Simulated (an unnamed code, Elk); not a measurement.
**TiOs: levels along high-symmetry lines**

```
CELL_PARAMETERS angstrom
3.08463 0.00000 0.00000
0.00000 3.08463 0.00000
0.00000 0.00000 3.08463
ATOMIC_POSITIONS crystal
Ti 0.50000 0.50000 0.50000
Os 0.00000 0.00000 0.00000
```

Atoms are numbered in the order listed.

The conventional cell has a = 3.085 Å, b = 3.085 Å, c = 3.085 Å, α = 90.00°, β = 90.00°, γ = 90.00°. Ti (atom 1) is surrounded by 8 Os at 2.67 Å. Os (atom 2) has 8 Ti at 2.67 Å as nearest neighbours.

The cell is the one relaxed in the Materials Project (mp-291), not relaxed further here; entries there can be hypothetical.

No spin–orbit coupling, which matters for the heavy atoms here.

All numbers below come from DFT, PBE, all-electron APW+lo, Dirac cores, scalar-relativistic bands in Elk 11.2.3 with local patches.

The runs use a Γ-centred 9×9×9 k mesh, Fermi–Dirac smearing of 0.0816 eV, R·Kmax = 8 on the mean sphere radius, lmax = 10, no spin polarisation; the unnamed code's LAPW agrees with Elk's plain run of this crystal in finding no gap (where the two part, Elk's levels and gaps are left out).

Points in fractions of the reciprocal vectors of this cell: Γ (0, 0, 0), X (0, 0.5, 0), M (0.5, 0.5, 0), R (0.5, 0.5, 0.5). The path joins them by straight lines in the order Γ–X–M–Γ–R–X–R–M; legs that retrace an earlier one aren't tabulated. Energies are in eV from the Fermi level.

Question: Is there a gap?

Answer: None at this level of theory (metallic, semimetallic, or a small gap that the functional closes).

Question: List the levels between -14 and 8 eV at the symmetry points.

Answer: 
Γ: -8.48, -5.22 (×2), -1.30 (×3), 1.88 (×2), 3.68 (×3)
X: -5.47, -3.60, -3.36, -1.60 (×2), -0.84, -0.07, 0.68 (×2), 1.98, 2.00, 3.67
M: -5.51, -5.28, -3.12 (×2), 0.91 (×2), 1.15, 1.26, 2.18, 2.96, 4.25 (×2)
R: -3.64 (×3), -1.52 (×3), 1.37 (×2), 3.03 (×2), 6.77

Wall time with 2 atoms in the input: unnamed code, 18 s, on one thread (processor not recorded). The unnamed code was a development build.
